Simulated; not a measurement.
## Ti2C: do energies and stresses tell the same story?

Computed with an electronic-structure code, DFT PBE, scalar-relativistic, plane waves, PAW.

Settings: cutoff 420 eV, Γ-centred mesh 18×18×18 on the computed 3-atom cell, Gaussian smearing of 0.10 eV; no spin polarisation.

Relaxed cell: R-3m, a = 3.084 Å, b = 3.084 Å, c = 14.482 Å, α = 90.00°, β = 90.00°, γ = 120.00°, 3 atoms in the primitive cell. Whether it is the stable form of this composition wasn't checked.

Energies at zero smearing and pressures from the stress tensor, at volumes with shape and atoms relaxed:
| V (Å³/atom) | E − E(first) (meV/atom) | P (GPa) |
| --- | --- | --- |
| 11.660 | 0.00 | 22.97 |
| 12.057 | -47.63 | 15.70 |
| 12.455 | -78.63 | 9.55 |
| 12.852 | -95.60 | 4.37 |
| 13.250 | -100.78 | 0.03 |
| 13.647 | -96.04 | -3.67 |
| 14.045 | -82.97 | -6.74 |
| 14.575 | -54.99 | -10.03 |

Problem. Check P = −dE/dV between neighbouring volumes, and get the bulk modulus from the pressures alone.

Solution. With 1 eV/Å³ = 160.2 GPa:
```tsv
middle V (Å³/atom)	−ΔE/ΔV (GPa)	mean P (GPa)
11.859	19.200	19.334
12.256	12.492	12.625
12.654	6.840	6.963
13.051	2.089	2.201
13.449	-1.912	-1.821
13.846	-5.266	-5.205
14.310	-8.459	-8.383
```

The two differ by 0.13 GPa at most. The mean of two end pressures misses the average over a step by about ΔV² P″/12, up to 0.11 GPa here; with that taken off 0.05 GPa remains. The stress is the derivative of the free energy, not of the energy at zero smearing, and with free energies 0.01 GPa remains. Around V = 13.250 Å³/atom, the two neighbours give B = −V ΔP/ΔV = 13.250 × 8.04 / 0.795 = 134.1 GPa, against B0 = 132.6 GPa from the Birch–Murnaghan fit of the energies.

Wall time of the runs with 3 atoms in the input, where recorded: PBE cell relaxation, 68 s on one thread of Intel Xeon 6975P-C (Granite Rapids); PBE fixed-volume relaxation (7 runs), 92 s to 2.4 min each on one thread of Intel Xeon Platinum 8259CL (Skylake/Cascade Lake); PBE single point, 1.9 min on one thread of Intel Xeon Platinum 8259CL (Skylake/Cascade Lake). Each time covers all that its run computed. The hosts were shared, and the program was a development build.
